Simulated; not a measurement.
TiO: do energies and stresses tell the same story?

These are results of DFT PBE, scalar-relativistic, plane waves, PAW, not measurements.

Cutoff 420 eV; k points 9×9×12 on the computed 6-atom cell (Γ-centred); Gaussian smearing, width 0.10 eV; no spin polarisation.

Relaxed cell: P-62m, a = 5.017 Å, b = 5.017 Å, c = 2.875 Å, α = 90.00°, β = 90.00°, γ = 120.00°, 6 atoms in the primitive cell. This form isn't the usual stable structure of the compound.

Energies at zero smearing and pressures from the stress tensor, at volumes with shape and atoms relaxed:
```tsv
V (Å³/atom)	E − E(first) (meV/atom)	P (GPa)
9.191	0.00	36.20
9.504	-59.37	24.83
9.818	-98.22	15.18
10.131	-119.66	6.98
10.445	-126.30	0.00
10.758	-120.32	-5.92
11.071	-103.67	-10.95
11.489	-67.59	-16.49
```

Q: Check P = −dE/dV between neighbouring volumes, and get the bulk modulus from the pressures alone.

A: With 1 eV/Å³ = 160.2 GPa:
```tsv
middle V (Å³/atom)	−ΔE/ΔV (GPa)	mean P (GPa)
9.348	30.356	30.518
9.661	19.866	20.006
9.975	10.965	11.078
10.288	3.391	3.490
10.601	-3.056	-2.958
10.915	-8.512	-8.437
11.280	-13.839	-13.722
```

The two differ by 0.16 GPa at most. The mean of two end pressures misses the average over a step by about ΔV² P″/12, up to 0.15 GPa here; with that taken off 0.02 GPa remains. Around V = 10.445 Å³/atom, the two neighbours give B = −V ΔP/ΔV = 10.445 × 12.90 / 0.627 = 214.9 GPa, against B0 = 213.8 GPa from the Birch–Murnaghan fit of the energies.

Spin polarisation was left out, and a magnetic state may lie lower.

A ferromagnetic start lost its moments in a first run, so spin was left out; other magnetic orders weren't tried.

Wall time of the runs with 6 atoms in the input, where recorded: PBE fixed-volume relaxation (7 runs), 87 s to 1.8 min each on one thread (processor not recorded); PBE single point, 2.2 min on one thread of Intel Xeon Platinum 8488C (Sapphire Rapids); PBE cell relaxation, 3.1 min on 2 threads of Intel Xeon at 2.5 GHz (Skylake/Cascade Lake). The times give a sense of scale, and aren't a controlled comparison. Some hosts were shared, so the times are rough. The program was a development build.
